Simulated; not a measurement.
Crystal: TiPd.

```
CELL_PARAMETERS angstrom
2.81471 0.00000 0.00000
0.00000 2.81471 0.00000
0.00000 0.00000 3.86576
ATOMIC_POSITIONS crystal
Pd 0.50000 0.50000 0.50000
Ti 0.00000 0.00000 0.00000
```

The cell comes from a database or a generator and needn't be the stable form of this composition.

* Program: an electronic-structure code
* Task: single point
* Functional: PBEsol
* Potentials or basis: built-in PAW
* Cutoff: 420 eV (not typed: the program's choice for these potentials)
* k mesh: 9 × 9 × 7
* Occupations: fermi-dirac, width 0.05 eV
* Spin: no spin polarisation

On this cell: pressure -4.0 GPa; largest force under 0.003 eV/Å; band gap on the k mesh none (metal or under the smearing width).

The same run follows on a disturbed copy (atoms moved at random, drawn with an rms of 0.05 Å):

```
Pd Ti
1.0
     2.81471    0.00000    0.00000
     0.00000    2.81471    0.00000
     0.00000    0.00000    3.86576
Pd Ti
1 1
Direct
  0.51133 0.48917 0.50008
  0.99588 0.99251 0.01976
```

Problem. What does the disturbed cell give?

Solution. The energy (extrapolated to zero smearing) moves by +9.8 meV/atom; pressure -3.5 GPa; largest force 0.461 eV/Å; band gap on the k mesh none (metal or under the smearing width).

Forces on the atoms (eV/Å):
```
Pd  -0.138  0.030  0.439
Ti   0.138 -0.030 -0.438
```

Stress tensor (GPa, compression positive):
```
-3.19 -0.01 -0.26
-0.01 -3.13  0.06
-0.26  0.06 -4.17
```

Caveats: the PAW data sets come from PBE, with cores solved anew for the run's functional, which leaves a small shift of forces and pressure.

Timing: of two timed runs behind this (PBEsol single point; inputs of 2 atoms), the shorter took 1.4 s of wall time and the longer 7.8 s, on one thread of Intel Xeon at 2.3 GHz. Launch command: `dft run input.yaml --threads 1 --pin off --max-ram 3584MiB --backend cpu --events-out ev --progress --plain --runs-dir out`. The hosts were shared, so the times are rough. The program was a development build.
